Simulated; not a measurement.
# MgF2: energy and pressure over a range of volumes

The task here is to estimate one member of a computed series from the others.

Method: DFT PBE, scalar-relativistic.

### The structure to begin with

It takes space group P4_2/mnm (No. 136, tetragonal). Conventional cell: a = 4.621 Å, b = 4.621 Å, c = 3.016 Å, α = 90.00°, β = 90.00°, γ = 90.00°. Mg (site symmetry mmm) has 6 F at 1.98 Å as nearest neighbours. F (site symmetry m2m) is surrounded by 3 Mg at 1.98 Å.

Coordinates:

```
Mg F
1.0
     4.62130    0.00000    0.00000
     0.00000    4.62130    0.00000
     0.00000    0.00000    3.01590
Mg F
2 4
Direct
  0.00000 0.00000 0.00000
  0.50000 0.50000 0.50000
  0.30280 0.30280 0.00000
  0.19720 0.80280 0.50000
  0.69720 0.69720 0.00000
  0.80280 0.19720 0.50000
```

Atoms are numbered in the order of the input: Mg1, Mg2, F3, F4, F5, F6.

Set-up of the first run:

input.yaml

```yaml
crystal:
  lattice:
    - [4.5269612842, 0.0, 0.0]
    - [0.0, 4.5269612842, 0.0]
    - [0.0, 0.0, 2.9543337453]
  atoms:
    - { symbol: Mg, position: [0.0, 0.0, 0.0] }
    - { symbol: Mg, position: [0.5, 0.5, 0.5] }
    - { symbol: F, position: [0.3028, 0.3028, 0.0] }
    - { symbol: F, position: [0.1972, 0.8028, 0.5] }
    - { symbol: F, position: [0.6972, 0.6972, 0.0] }
    - { symbol: F, position: [0.8028, 0.1972, 0.5] }
kpoints:
  mp_grid: { grid: [5, 5, 7] }
  band_path:
    path:
      - [0.0, 0.0, 0.0]
      - [0.0, 0.5, 0.0]
      - [0.5, 0.5, 0.0]
      - [0.0, 0.0, 0.0]
      - [0.0, 0.0, 0.5]
      - [0.0, 0.5, 0.5]
      - [0.5, 0.5, 0.5]
      - [0.0, 0.0, 0.5]
      - [0.0, 0.5, 0.0]
    npoints: 5
scf:
  occupations: { method: fermi_dirac, width: 0.02 }
hamiltonian:
  xc: pbe
  pseudopotentials: { kind: all_electron, lapw: { basis_error: 0.001 } }
output:
  forces: true
  stress: true
  eigenvalues: true
```

Launch:

```console
dft run input.yaml --threads 2 --pin off --max-ram 6144MiB --backend cpu --events-out ev --progress --plain --runs-dir out
```

Steps of the session up to this table: Volume × 0.94, LAPW; Volume × 0.94, PAW; Volume × 0.94, crystal datasets; Volume × 0.98, LAPW; Volume × 0.98, PAW; Volume × 0.98, crystal datasets; Volume × 1.01, LAPW; Volume × 1.01, PAW; Volume × 1.01, crystal datasets; Volume × 1.04, LAPW; Volume × 1.04, PAW; Volume × 1.04, crystal datasets.

One table of the session follows, with a row left open; its other results are not shown here.

It belongs to the step «The equation of state». 

```
          method  volume (Å³/atom)  pressure (GPa)  gap on the k mesh (eV)  largest force (eV/Å)
            LAPW            10.091           14.62                    7.68                 0.178
            LAPW            10.520            8.76                    7.37                 0.094
            LAPW            10.842            5.08                    7.16                 0.039
            LAPW            11.164            1.92                    6.96                 0.011
             PAW            10.091           14.63                    7.69                 0.174
             PAW            10.520               ?                       ?                     ?
             PAW            10.842            5.05                    7.17                 0.037
             PAW            11.164            1.88                    6.97                 0.013
crystal datasets            10.091           14.62                    7.68                 0.178
crystal datasets            10.520            8.76                    7.37                 0.094
crystal datasets            10.842            5.08                    7.16                 0.039
crystal datasets            11.164            1.91                    6.96                 0.010
```

**Question.** Estimate the row for PAW, 10.520.

**Answer.** pressure (GPa): 8.75; gap on the k mesh (eV): 7.39; largest force (eV/Å): 0.091. In the column «pressure (GPa)» it lies between crystal datasets, 10.842 (5.08) and LAPW, 10.520 (8.76).

Caveats from the session: Warnings in the runs' records: crystal datasets made.

Cost: 12 timed runs behind this (inputs of 6 atoms) took 1.8 to 18 s of wall time each (median 9.2 s), on 2 threads of Intel Xeon Platinum 8375C (Ice Lake). The hosts were shared, so the times are rough. The program was a development build.
